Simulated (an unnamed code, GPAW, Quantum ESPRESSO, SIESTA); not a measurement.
**SrNbO3: 4 runs at one level of theory**

```
CELL_PARAMETERS angstrom
4.06969 0.00000 0.00000
0.00000 4.06969 0.00000
0.00000 0.00000 4.06969
ATOMIC_POSITIONS crystal
Nb 0.00000 0.00000 0.00000
Sr 0.50000 0.50000 0.50000
O 0.50000 0.00000 0.00000
O 0.00000 0.00000 0.50000
O 0.00000 0.50000 0.00000
```

The cell comes from a database or a generator and needn't be the stable form of this composition.

Alike in all runs: task band structure; functional PBEsol; k mesh 7 × 7 × 7; occupations fermi-dirac, width 0.05 eV; no spin polarisation; no spin-orbit coupling. Pressure is positive in compression and, in plane waves, holds the error of the finite cutoff.

| program and potentials | plane-wave cutoff (eV) | notes | pressure (GPa) |
| --- | --- | --- | --- |
| Quantum ESPRESSO, GBRV 1.5 PBEsol | 612 | - | -6.78 |
| unnamed code, all-electron LAPW, scalar-relativistic | - | - | -6.77 |
| SIESTA, files PseudoDojo sr-pbesol-0.4.1-standard, DZP (energy shift 0.003 Ry; two zetas on semicore shells; d shell added on Sr) | - | atomic basis | -3.22 |
| GPAW, PAW data sets generated for this functional | 800 | - | -7.62 |

The pressure spans -7.62 (GPAW, PAW data sets generated for this functional) to -3.22 GPa (SIESTA, files PseudoDojo sr-pbesol-0.4.1-standard, DZP (energy shift 0.003 Ry; two zetas on semicore shells; d shell added on Sr)), with all-electron results at -6.77. Rows in atomic bases carry the error of their basis and grid, which can be large.

The functional is the same throughout but for its coding, so the spread measures potentials, basis and numerics; runs on potential files found faulty are left out.

Wall times with 5 atoms in the input: PBEsol band structure in the unnamed code, 17 s on 4 threads. The hosts were shared, so the times are rough. The unnamed code was a development build. Quantum ESPRESSO was version 7.5.
